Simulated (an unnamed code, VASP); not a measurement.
**Two plane-wave programs on BP**

INCAR

```
SYSTEM = BP
ALGO = Fast
EDIFF = 1E-7
ENCUT = 520
GGA = PE
ISIF = 2
ISMEAR = 0
LASPH = .True.
LCHARG = .False.
LREAL = .False.
LWAVE = .False.
NBANDS = 16
NELM = 100
PREC = Accurate
SIGMA = 0.05
```

The input KPOINTS:

```
k-points
0
Gamma
  12 12 6
  0 0 0
```

File POSCAR:

```
BP
1.0
    3.0448414325      0.0000000000      0.0000000000
   -1.5224207163      2.8854146413      0.0000000000
    0.0000000000      0.0000000000      5.2900735300
B P
2 2
Direct
    0.6666666667      0.3333333333      0.5004073400
    0.3333333333      0.6666666667      0.0004073400
    0.6666666667      0.3333333333      0.8745926600
    0.3333333333      0.6666666667      0.3745926600
```

Input for the unnamed code:

```yaml
crystal:
  lattice:
    - [3.0448414325, 0.0, 0.0]
    - [-1.5224207163, 2.8854146413, 0.0]
    - [0.0, 0.0, 5.29007353]
  atoms:
    - { symbol: B, position: [0.6666666667, 0.3333333333, 0.50040734] }
    - { symbol: B, position: [0.3333333333, 0.6666666667, 0.00040734] }
    - { symbol: P, position: [0.6666666667, 0.3333333333, 0.87459266] }
    - { symbol: P, position: [0.3333333333, 0.6666666667, 0.37459266] }
basis:
  ecutwfc: 420
kpoints:
  mp_grid: { grid: [12, 12, 6] }
hamiltonian:
  xc: pbe
scf:
  occupations: { method: gaussian, width: 0.05 }
output:
  forces: true
  stress: true
  eigenvalues: true
```

Change from the starting cell: strain -0.0450 x Voigt [1, -1, 0, 0, 0, 0], atoms carried along.

Alike in both runs: task single point; functional PBE; k mesh 12 × 12 × 6; occupations gaussian, width 0.05 eV; no spin polarisation.

|  | VASP | unnamed code |
| --- | --- | --- |
| version | VASP 6.6.1 | unnamed code |
| potentials or method | VASP PAW PBE potentials, release 64 (B, P) | scalar-relativistic, plane waves, PAW |
| plane-wave cutoff (eV) | 520 | 420 |
| valence electrons in the cell | 16 | 16 |

|  | VASP | unnamed code | unnamed code less VASP |
| --- | --- | --- | --- |
| gap on the k mesh at the Fermi level (eV) | 0.43 | 0.44 | +0.008 |
| least direct gap on the mesh (eV) | 1.26 | 1.26 | +0.008 |
| pressure (GPa) | 2.7 | 3.0 | +0.24 |
| largest component of the traceless stress (GPa) | 18.10 | 18.08 | -0.027 |
| rms of the force components (eV/Å) | 0.269 | 0.271 | +0.0025 |

Atom by atom the forces differ by 0.002 eV/Å (rms over components).

A k mesh can miss the band edges.
